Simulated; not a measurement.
# AlPt3 (Pm-3m): further runs

One crystal, AlPt3, is run at these levels: PBE0, PBEsol0, B3LYP; tasks: single point.

Program: an electronic-structure code. These are calculated values, not measurements. Logs are shortened: lines on timing, memory, paths and dates and some standing lists are left out, and cuts for length are marked.

## (1) The structure

The structure is cubic, space group Pm-3m (No. 221). The conventional cell has a = 3.890 Å, b = 3.890 Å, c = 3.890 Å, α = 90.00°, β = 90.00°, γ = 90.00°. Pt (site symmetry 4/mmm) is surrounded by 8 Pt at 2.75 Å and 4 Al at 2.75 Å. Around Al (site symmetry m-3m) lie 12 Pt at 2.75 Å.

The cell comes from a database or a generator and needn't be the stable form of this composition.

## (2) Single point, PBE0

Contents of input:

```
crystal:
  lattice:
    - [3.88993174, 0.0, 0.0]
    - [0.0, 3.88993174, 0.0]
    - [0.0, 0.0, 3.88993174]
  atoms:
    - { symbol: Pt, position: [0.5, 0.0, 0.5] }
    - { symbol: Pt, position: [0.5, 0.5, 0.0] }
    - { symbol: Pt, position: [0.0, 0.5, 0.5] }
    - { symbol: Al, position: [0.0, 0.0, 0.0] }
hamiltonian:
  xc: pbe0
  pseudopotentials: { kind: paw }
kpoints:
  mp_grid: { grid: [4, 4, 4] }
scf:
  occupations: { method: fermi_dirac, width: 0.05 }
output:
  forces: true
  stress: true
  eigenvalues: true
  write_density: true
  write_potential: true
  elf: true
  volumetric_format: npy
```

Potentials or basis: built-in PAW.

Output:

```text
Warning: output.stress: scf.convergence.dr2_threshold = 1e-7 eV (the SCF's general default) is looser than the 4e-10 eV advised for a printed stress (1e-10 eV for each atom of the cell: 4). What an SCF threshold leaves in a stress goes as its square root, and in the free energy as the threshold itself, and one threshold admits the most on a small cell: of the crystals measured, under no hybrid functional and no lock of the moments, on runs that ended without the residual-converged pass, on stresses that held no estimate of that error, the worst erred by over 100 MPa in a component at 1e-7 eV an atom and by under 5 at 1e-10. Set scf.convergence.dr2_threshold to 4e-10 eV or tighter. The threshold is an SCF's pass mark: one that does not reach it within its budget of iterations ends unconverged, or closes short of it on a stop that the run arms, and scf.convergence.dr2_threshold's page says what that costs each kind of run
Warning: output.stress: scf.exx.energy_threshold = 1e-6 eV is looser than the 4e-8 eV advised for a stress under a hybrid functional (1e-8 eV for each atom of the cell: 4). Every SCF of the exchange loop can meet its threshold on dr2 while the loop round them stops early: no threshold on dr2 bounds what that leaves in the stress. Set scf.exx.energy_threshold to 4e-8 eV or tighter. The threshold is the loop's pass mark: a loop that does not reach it within its budget of cycles ends unconverged, and scf.exx.energy_threshold's page has the law
GPUs: using 1 of 1 available (devices: 1).
Engine: dft, x86_64-unknown-linux-gnu
Pseudopotentials: kind: paw
Pseudopotential: Pt, paw, valence charge 18, recommended cutoff 420 eV (normal), Pt.paw
Pseudopotential: Al, paw, valence charge 3, recommended cutoff 420 eV (normal), Al.paw
Functional definition: PBE0
  parameter a = 0.25
  parameter kappa = 0.804
  parameter beta = 0.06672455060314922
  exchange = (1 - a)*pbe_x(kappa = kappa, mu = beta*pi^2/3) + a*exact_x
  correlation = pbe_c(beta = beta)
device memory: the entry about to start is reckoned to put 0.7 GiB on a device that reports 68.6 GiB free (of which the cap on the GPU budget leaves the run 18.0 GiB)
GPU FFT provider: cuFFT
GPU libraries: cuBLAS 13.8.2, cuFFT 12.4.0, cuSOLVER 12.3.4
Crystal: 4 atoms, lattice volume = 58.861 Å³
Basis set: ecut = 420 eV, 1189 PW (Γ), exchange–correlation on 54×54×54 points (8 copies of the dense FFT grid, shifted against one another)
Bands: 35, of which v1, the nominal top of the filled ones, is band 29 counted from 1 (28 counted from 0)
Symmetry: 48 space group operations
Space group: Pm-3m (ITA 221), of the structure as read, at distance tolerance 3.9e-5 Å
k-points: 10 of 64
Non-local potential: Pt, projectors of the file, l = 0: 3, l = 1: 2, l = 2: 2, l = 3: 1
Non-local potential: Al, projectors of the file, l = 0: 2, l = 1: 2, l = 2: 1
PAW form: soft (Blöchl's): semilocal exchange-correlation on the pseudo side does not see the compensation charge
PAW frozen core: Pt, regenerated for the run's functional, and the local potential with it (the file was generated under x = pbe(κ = 0.804, μ = 0.2195149727645171), c = pbe(β = 0.06672455060314922))
PAW frozen core: Al, regenerated for the run's functional, and the local potential with it (the file was generated under x = pbe(κ = 0.804, μ = 0.2195149727645171), c = pbe(β = 0.06672455060314922))
PAW one-centre angular grid: Pt, 590 points (default); XC on 64 Gauss nodes
PAW one-centre angular grid: Al, 110 points (default); XC on 64 Gauss nodes
Initial density: superposition of atomic densities (neutral atoms: chi_scale 0, normalization atom), corrected by the library's trained network
Initial wavefunctions: pseudopotential atomic-orbital guess
GPU buffer pool allocated for 19683 grid points (all kernels)
GPU transforms: local potential and band sums: pruned to the plane-wave sphere, on 25×25×27
Functional: x = pbe(κ = 0.804, μ = 0.2195149727645171), c = pbe(β = 0.06672455060314922), warm-up for x = 0.75 pbe(κ = 0.804, μ = 0.2195149727645171) + 0.25 exact, c = pbe(β = 0.06672455060314922)
SCF iter   1: F=—  HF=-38109.362834 eV  |F-HF|=—  |Δ(HF+E_count)|=         —  Δρ=6.67e-3  dr2=2.13e-2  ethr=1.77e-3  ⟨swp⟩=6.5  Hψ=1382  notcnv=0
preconditioner: auto → none  [insulator: Δε(μ)=0.157 eV  Ē_g=8.713 eV  σ=0.050 eV  W_gap=0.66  n_scr=18 (ndim 8)  ℏωp=27.8 eV  f_vac=0.000  D(μ)=1.98/eV (n_scr^D=18)]
iter 2 solved again at ethr=1.18e-6 eV; its pass at ethr=3.73e-5 eV (dr2=6.71e-4 eV) is discarded
SCF iter   2: F=—  HF=-38109.360675 eV  |F-HF|=—  |Δ(HF+E_count)|=   2.16e-3  Δρ=1.81e-3  dr2=6.57e-4  ethr=1.18e-6  ⟨swp⟩=2.9  Hψ=1514  notcnv=0
SCF iter   3: F=—  HF=-38109.361023 eV  |F-HF|=—  |Δ(HF+E_count)|=   3.48e-4  Δρ=6.79e-4  dr2=5.98e-5  ethr=1.15e-6  ⟨swp⟩=2.3  Hψ=645  notcnv=0
SCF iter   4: F=—  HF=-38109.361111 eV  |F-HF|=—  |Δ(HF+E_count)|=   8.81e-5  Δρ=4.21e-5  dr2=6.39e-7  ethr=1.05e-7  ⟨swp⟩=3.8  Hψ=814  notcnv=0
SCF iter   5: F=—  HF=-38109.361111 eV  |F-HF|=—  |Δ(HF+E_count)|=   6.76e-8  Δρ=1.38e-5  dr2=8.30e-8  ethr=1.12e-9  ⟨swp⟩=3.1  Hψ=820  notcnv=0
SCF iter   6: F=—  HF=-38109.361111 eV  |F-HF|=—  |Δ(HF+E_count)|=   7.17e-9  Δρ=2.08e-6  dr2=3.70e-9  ethr=1.46e-10  ⟨swp⟩=3.1  Hψ=733  notcnv=0
SCF iter   7: F=-38109.361111 eV  HF=-38109.361111 eV  |F-HF|=7.28e-12  |Δ(HF+E_count)|=  8.22e-10  Δρ=2.70e-7  dr2=4.26e-11  ethr=6.50e-12  ⟨swp⟩=3.2  Hψ=702  notcnv=0
SCF 1 converged in 7 iterations: F = -38109.361111 eV  dr2 = 4.26e-11
device memory: the entry about to start is reckoned to put 1.3 GiB on a device that reports 70.1 GiB free (of which the cap on the GPU budget leaves the run 18.0 GiB)
GPU FFT provider: cuFFT
GPU libraries: cuBLAS 13.8.2, cuFFT 12.4.0, cuSOLVER 12.3.4
Initial density: handed on by an earlier stage of this run
Initial wavefunctions: those handed on with the density
GPU buffer pool allocated for 19683 grid points (all kernels)
GPU transforms: local potential and band sums: pruned to the plane-wave sphere, on 25×25×27
Functional: x = 0.75 pbe(κ = 0.804, μ = 0.2195149727645171) + 0.25 exact, c = pbe(β = 0.06672455060314922)
Exchange kernel: α = 0.2500, full range, Wigner–Seitz truncation, v(0) = 8297.4915 eV·Å³, q-mesh 4×4×4, nearest image of the exchange supercell L = 15.56 Å, pair-density grid 18×18×18, without the augmentation charges, whose exchange is taken in its separable form by FFT convolution over the k-point mesh (sized by the pseudopotential files, 27×27×27 at the most), smooth part of the exact exchange by density-matrix convolution in up to 1.52 GiB of GPU memory as planned if the GPU has room (build and FFT work areas not counted)
Frozen-core exchange: fock
iter 1 solved again at ethr=1.28e-4 eV; its pass at ethr=1.00e-1 eV (dr2=7.31e-2 eV) is discarded
SCF iter   1: F=—  HF=-38108.409150 eV  |F-HF|=—  |Δ(HF+E_count)|=         —  Δρ=1.00e-2  dr2=8.00e-2  ethr=1.28e-4  ⟨swp⟩=3.4  Hψ=1453  notcnv=0
preconditioner: auto → none  [insulator: Δε(μ)=0.332 eV  Ē_g=10.899 eV  σ=0.050 eV  W_gap=0.90  n_scr=18 (ndim 8)  ℏωp=27.8 eV  f_vac=0.000  D(μ)=0.59/eV (n_scr^D=0)]
SCF iter   2: F=—  HF=-38108.384794 eV  |F-HF|=—  |Δ(HF+E_count)|=   2.44e-2  Δρ=4.95e-3  dr2=1.29e-2  ethr=1.28e-4  ⟨swp⟩=4.0  Hψ=934  notcnv=0
SCF iter   3: F=—  HF=-38108.381518 eV  |F-HF|=—  |Δ(HF+E_count)|=   3.28e-3  Δρ=2.09e-3  dr2=2.92e-3  ethr=1.98e-5  ⟨swp⟩=3.0  Hψ=799  notcnv=0
SCF iter   4: F=—  HF=-38108.381293 eV  |F-HF|=—  |Δ(HF+E_count)|=   2.24e-4  Δρ=1.50e-4  dr2=2.17e-3  ethr=1.19e-6  ⟨swp⟩=3.0  Hψ=721  notcnv=0
SCF iter   5: F=—  HF=-38108.396069 eV  |F-HF|=—  |Δ(HF+E_count)|=   1.48e-2  Δρ=1.32e-3  dr2=1.30e-3  ethr=5.71e-9  ⟨swp⟩=5.1  Hψ=1533  notcnv=0
SCF iter   6: F=—  HF=-38108.395652 eV  |F-HF|=—  |Δ(HF+E_count)|=   4.17e-4  Δρ=1.01e-4  dr2=5.46e-5  ethr=5.71e-9  ⟨swp⟩=5.0  Hψ=1337  notcnv=0
SCF iter   7: F=—  HF=-38108.395997 eV  |F-HF|=—  |Δ(HF+E_count)|=   3.45e-4  Δρ=2.30e-4  dr2=3.22e-5  ethr=3.02e-9  ⟨swp⟩=4.9  Hψ=1136  notcnv=0
SCF iter   8: F=-38108.395987 eV  HF=-38108.395987 eV  |F-HF|=5.09e-8  |Δ(HF+E_count)|=   1.02e-5  Δρ=1.37e-5  dr2=1.82e-6  ethr=3.02e-9  ⟨swp⟩=4.0  Hψ=997  notcnv=0
SCF 2 stopped early in 8 iterations: F = -38108.395987 eV  dr2 = 1.82e-6
hybrid outer 1: dexx = +1.701e-2 eV, tail = 5.84e-5 eV
GPU FFT provider: cuFFT
GPU libraries: cuBLAS 13.8.2, cuFFT 12.4.0, cuSOLVER 12.3.4
GPU buffer pool allocated for 19683 grid points (all kernels)
GPU transforms: local potential and band sums: pruned to the plane-wave sphere, on 25×25×27
Exchange kernel: α = 0.2500, full range, Wigner–Seitz truncation, v(0) = 8297.4915 eV·Å³, q-mesh 4×4×4, nearest image of the exchange supercell L = 15.56 Å, pair-density grid 18×18×18, without the augmentation charges, whose exchange is taken in its separable form by FFT convolution over the k-point mesh (sized by the pseudopotential files, 27×27×27 at the most), smooth part of the exact exchange by density-matrix convolution in up to 1.52 GiB of GPU memory as planned if the GPU has room (build and FFT work areas not counted)
Frozen-core exchange: fock
SCF iter   1: F=—  HF=-38108.395850 eV  |F-HF|=—  |Δ(HF+E_count)|=         —  Δρ=1.40e-4  dr2=9.35e-6  ethr=5.12e-7  ⟨swp⟩=3.7  Hψ=833  notcnv=0
preconditioner: auto → none  [insulator: Δε(μ)=0.377 eV  Ē_g=10.835 eV  σ=0.050 eV  W_gap=0.92  n_scr=18 (ndim 8)  ℏωp=27.8 eV  f_vac=0.000  D(μ)=0.59/eV (n_scr^D=0)]
SCF iter   2: F=—  HF=-38108.395849 eV  |F-HF|=—  |Δ(HF+E_count)|=   1.45e-6  Δρ=4.07e-5  dr2=5.77e-6  ethr=6.82e-9  ⟨swp⟩=3.1  Hψ=783  notcnv=0
SCF iter   3: F=—  HF=-38108.395949 eV  |F-HF|=—  |Δ(HF+E_count)|=   1.01e-4  Δρ=3.38e-5  dr2=2.87e-7  ethr=3.33e-10  ⟨swp⟩=4.2  Hψ=1026  notcnv=0
SCF iter   4: F=—  HF=-38108.395949 eV  |F-HF|=—  |Δ(HF+E_count)|=   9.60e-8  Δρ=4.84e-6  dr2=7.85e-8  ethr=3.33e-10  ⟨swp⟩=2.9  Hψ=656  notcnv=0
SCF iter   5: F=-38108.395950 eV  HF=-38108.395950 eV  |F-HF|=4.10e-9  |Δ(HF+E_count)|=   5.08e-7  Δρ=6.55e-6  dr2=1.01e-8  ethr=4.93e-12  ⟨swp⟩=4.7  Hψ=1189  notcnv=0
SCF 3 converged in 5 iterations: F = -38108.395950 eV  dr2 = 1.01e-8
  Residual-converged pass: ⟨swp⟩=2.0  Hψ=531  notcnv=0  max |occ|·‖R‖ = 2.4e-6 eV (tolerance 2.4e-6 eV)  dr2=1.01e-8  dr2_onsite=6.18e-10  max |Δocc| = 4.1e-14
hybrid outer 2: dexx = +1.946e-6 eV, tail = 8.25e-8 eV, Δε = 2.65e-3 eV (about 9.84e-5 eV left of the loop's levels)
GPU FFT provider: cuFFT
GPU libraries: cuBLAS 13.8.2, cuFFT 12.4.0, cuSOLVER 12.3.4
GPU buffer pool allocated for 19683 grid points (all kernels)
GPU transforms: local potential and band sums: pruned to the plane-wave sphere, on 25×25×27
Exchange kernel: α = 0.2500, full range, Wigner–Seitz truncation, v(0) = 8297.4915 eV·Å³, q-mesh 4×4×4, nearest image of the exchange supercell L = 15.56 Å, pair-density grid 18×18×18, without the augmentation charges, whose exchange is taken in its separable form by FFT convolution over the k-point mesh (sized by the pseudopotential files, 27×27×27 at the most), smooth part of the exact exchange by density-matrix convolution in up to 1.52 GiB of GPU memory as planned if the GPU has room (build and FFT work areas not counted)
Frozen-core exchange: fock
SCF iter   1: F=—  HF=-38108.395950 eV  |F-HF|=—  |Δ(HF+E_count)|=         —  Δρ=1.07e-5  dr2=1.35e-8  ethr=7.24e-10  ⟨swp⟩=4.4  Hψ=770  notcnv=0
preconditioner: auto → none  [insulator: Δε(μ)=0.376 eV  Ē_g=10.835 eV  σ=0.050 eV  W_gap=0.92  n_scr=18 (ndim 8)  ℏωp=27.8 eV  f_vac=0.000  D(μ)=0.59/eV (n_scr^D=0)]
SCF iter   2: F=-38108.395950 eV  HF=-38108.395950 eV  |F-HF|=7.28e-11  |Δ(HF+E_count)|=   5.76e-9  Δρ=9.55e-7  dr2=5.38e-10  ethr=2.28e-11  ⟨swp⟩=2.9  Hψ=654  notcnv=0
SCF 4 converged in 2 iterations: F = -38108.395950 eV  dr2 = 5.38e-10
  Residual-converged pass: ⟨swp⟩=3.0  Hψ=747  notcnv=0  max |occ|·‖R‖ = 2.2e-6 eV (tolerance 2.4e-6 eV)  dr2=5.27e-10  dr2_onsite=5.78e-11  max |Δocc| = 3.0e-13
hybrid outer 3: dexx = +3.588e-9 eV, tail = 1.27e-9 eV, Δε = 2.42e-4 eV (about 3.27e-5 eV left of the loop's levels), ΔF = 5.89e-29 eV/Å (tail 2.76e-29)
hybrid SCF converged: 3 outer / 15 inner (+7 warm-up), last move |dexx| = 3.59e-9 eV, tail = 1.27e-9 eV
Stability not checked: this state was not tested for a lower state beside it, because the functional holds exact exchange (a hybrid, or Hartree-Fock), whose exchange loop this test does not read (fock_operator; see scf.lower_state_search)
Free energy (F): -38108.395950 eV
Frozen-core exchange: fock
Harris-Foulkes:  -38108.395950 eV  (|F-HF|=7.28e-11)
Internal energy: -38108.390052 eV  (E = F + TS)
E sigma→0 (E₀):  -38108.393001 eV
Entropy (-TS):   -0.005899 eV (-1.475 meV/atom)
Fermi energy:    19.572182 eV
--- Per-component energies (eV) ---
  E_band       = -655.084325
  E_kinetic    = 1942.894512
  E_local      = -5565.021257  (includes V_loc(G=0)·N_el)
  E_nonlocal   = 610.537543
  E_hartree    = 2161.427719
  E_xc         = -638.777492
  E_vxc        = -726.009557  (∫ρ·V_xc dr)
  E_exx        = -219.040335  (= α·E_x^exact, valence–valence)
  E_paw        = -28797.185906  (= ΣΔE_a)
  E_vpaw       = -802.261281  (= ΣTr[D̂ρ^β])
  E_aug_tail   = 0.000559  (compensation charges beyond the density's cutoff)
  E_ewald      = -7597.052483
  E_core_change = -6.172913  (= ΣΔE_core)
  E_smearing   = -0.005899  (= −TS)
  E_closure    = 0.000002  (closes the sum)
  Σ components = -38108.395950   (vs F -38108.395950, Δ=0.00e0)
--- Forces (eV/Å), atoms counted from 1 ---
  atom   1  Pt     0.00000000    -0.00000000     0.00000000
  atom   2  Pt     0.00000000    -0.00000000    -0.00000000
  atom   3  Pt     0.00000000    -0.00000000    -0.00000000
  atom   4  Al    -0.00000000    -0.00000000     0.00000000
  max |Σ_I F_I| component: 2.82e-28 eV/Å
--- Stress (GPa, compression-positive) ---
       -1.636577       0.000000       0.000000
       -0.000000      -1.636577       0.000000
        0.000000       0.000000      -1.636577
  P = ⅓ Tr σ = -1.6366 GPa (-16.366 kbar)
--- Band table (eV; the first three rows and the last of 10) ---
  k-point 0: bands = ["-83.2658", "-83.2207", "-83.2207", "-36.4140", "-36.4140", "-36.4140", "-36.1632", "-36.1632", "-36.1632", "-35.9843", "-35.9843", "-35.9843", "7.6239", "11.0359", "12.5685", "12.5685", "12.6237", "12.6237", "12.6237", "16.3234", "16.3234", "16.3234", "17.9038", "17.9038", "19.8248", "20.4063", "20.4063", "20.4063", "20.9129", "20.9129", "20.9129", "27.2179", "28.5512", "28.5512", "30.2458"]
  k-point 1: bands = ["-83.2600", "-83.2263", "-83.2205", "-36.3803", "-36.3803", "-36.3524", "-36.1710", "-36.1710", "-36.1633", "-36.0481", "-36.0076", "-36.0076", "8.4832", "11.5687", "12.3870", "12.8614", "13.0321", "13.0321", "13.3042", "15.7985", "15.7985", "15.9317", "16.8849", "17.8231", "17.8800", "18.0278", "18.0278", "18.6106", "20.8786", "23.3198", "23.3198", "26.0656", "28.5385", "29.8764", "29.8764"]
  k-point 2: bands = ["-83.2507", "-83.2356", "-83.2206", "-36.3380", "-36.3380", "-36.2203", "-36.1890", "-36.1890", "-36.1847", "-36.1658", "-36.0334", "-36.0334", "10.6105", "10.6320", "12.5438", "13.1682", "13.6382", "13.6382", "14.5073", "15.2905", "15.2905", "15.4734", "15.6502", "16.3154", "16.7891", "16.7891", "16.9812", "18.1372", "20.8469", "25.0247", "26.6482", "26.6482", "26.6923", "26.6923", "28.7159"]
  k-point 9: bands = ["-83.2355", "-83.2355", "-83.2355", "-36.5381", "-36.3685", "-36.3685", "-36.3685", "-36.0141", "-36.0141", "-36.0141", "-36.0080", "-36.0080", "10.3347", "12.0043", "12.0043", "12.0043", "14.7900", "14.7900", "14.7900", "16.1730", "16.1730", "16.1730", "17.0045", "17.0045", "17.1958", "17.1958", "17.1958", "19.1484", "20.2507", "20.2507", "20.2507", "24.4206", "25.6881", "25.6881", "25.6881"]
```

Run time: 16 s. Hardware: 1 × NVIDIA H100 80GB HBM3 with 2 threads of AMD EPYC 7R13 (Zen 3), shared host; peak memory 1.5 GiB.

Results:

* Free energy: -38108.3960 eV
* Pressure: -1.6 GPa
* Band gap on the k mesh: none (metal or under the smearing width)

Levels at points of the mesh, in eV from the Fermi level:
| k point | band 24 | band 25 | band 26 | band 27 | band 28 | band 29 | band 30 | band 31 | band 32 | band 33 |
| --- | --- | --- | --- | --- | --- | --- | --- | --- | --- | --- |
| (0.00, 0.00, 0.00) | -1.67 | 0.25 | 0.83 | 0.83 | 0.83 | 1.34 | 1.34 | 1.34 | 7.65 | 8.98 |
| (0.00, 0.00, -0.50) | -3.26 | -2.78 | -2.78 | -2.59 | -1.43 | 1.27 | 5.45 | 7.08 | 7.08 | 7.12 |
| (0.00, -0.50, -0.50) | -3.37 | -3.29 | -3.05 | -2.32 | -2.13 | -1.21 | 2.72 | 2.72 | 8.17 | 9.97 |
| (-0.50, -0.50, -0.50) | -2.57 | -2.38 | -2.38 | -2.38 | -0.42 | 0.68 | 0.68 | 0.68 | 4.85 | 6.12 |

Caveat: the k mesh is coarse (spacing up to 0.40 Å⁻¹), so the values aren't converged, least of all with exact exchange; the PAW data sets come from PBE, with cores solved anew for the run's functional, which leaves a small shift of forces and pressure; the thresholds are loose for stress. Spin-orbit coupling is left out, which matters for the levels of Pt.

(Continued in part 2 of 2.)
